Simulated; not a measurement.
**Y4C5: Field gradients at the nuclei**

The cell is a Materials Project structure (computed, not necessarily an observed phase), atoms as given.

Space group Pbam (No. 55); a = 6.5913, b = 11.9634, c = 3.6683 Å.

| site | Wyckoff | site symmetry | x | y | z |
| --- | --- | --- | --- | --- | --- |
| Y1 | 4g | ..m | 0.2563 | 0.5427 | 0.0000 |
| Y5 | 4h | ..m | 0.1076 | 0.8045 | 0.5000 |
| C9 | 2b | ..2/m | 0.5000 | 0.5000 | 0.5000 |
| C11 | 4g | ..m | 0.3619 | 0.7354 | 0.0000 |
| C15 | 4g | ..m | 0.4011 | 0.8442 | 0.0000 |

One atom of each set is listed.

The numbers come from a DFT calculation (PBEsol, plane waves and PAW, scalar-relativistic, 420 eV cutoff, Γ-centred 5×3×9 k-points, Fermi–Dirac smearing 0.05 eV).

C_Q = eQV_zz/h, which is 24.18 MHz for Q = 1 b and V_zz = 10²¹ V/m²; η = (V_xx − V_yy)/V_zz.

(1) Which values are expected at the nuclei?

## Answers

(1) 

```json
{"site": "Y1", "atoms": "4", "first shell": "5 C at 2.41–2.70 Å", "V_xx, V_yy, V_zz (10²¹ V/m²)": "2.08, 4.43, -6.51", "η": "0.36", "C_Q (MHz)": "–"}
{"site": "Y5", "atoms": "4", "first shell": "9 C at 2.44–2.89 Å", "V_xx, V_yy, V_zz (10²¹ V/m²)": "-0.33, -6.54, 6.87", "η": "0.90", "C_Q (MHz)": "–"}
{"site": "C9", "atoms": "2", "first shell": "6 Y at 2.44–2.49 Å", "V_xx, V_yy, V_zz (10²¹ V/m²)": "-0.13, -0.41, 0.54", "η": "0.51", "C_Q (MHz)": "–"}
{"site": "C11", "atoms": "4", "first shell": "1 C at 1.33 Å; also 5 Y at 2.41–2.62 Å", "V_xx, V_yy, V_zz (10²¹ V/m²)": "1.84, 2.29, -4.13", "η": "0.11", "C_Q (MHz)": "–"}
{"site": "C15", "atoms": "4", "first shell": "1 C at 1.33 Å; also 6 Y at 2.59–2.89 Å", "V_xx, V_yy, V_zz (10²¹ V/m²)": "2.26, 2.81, -5.07", "η": "0.11", "C_Q (MHz)": "–"}
```

At C11 and C15 V_zz points along its bond to C (within 2°) in each case. At Y1 V_zz points along its shortest bond, to C (within 11°).

Y, C have no stable isotope with a ground-state quadrupole moment in the table, so no C_Q is given.

The run finds no gap above 0.1 eV (a metal, or nearly one), so the gradients can move by 10 % or more with the k-mesh. Without spin–orbit coupling (the program notes it for Y) the gradients can shift by some per cent, and by up to a factor of two, as the program warns.

The run took 79 s of wall time (79 s of CPU time) and 0.81 GiB at its peak, on 1 thread of Arm Neoverse V1 (aarch64; 8 cores open to the job, memory cap 2.5 GiB, no GPU), a shared host with a load of 0.4 a core.
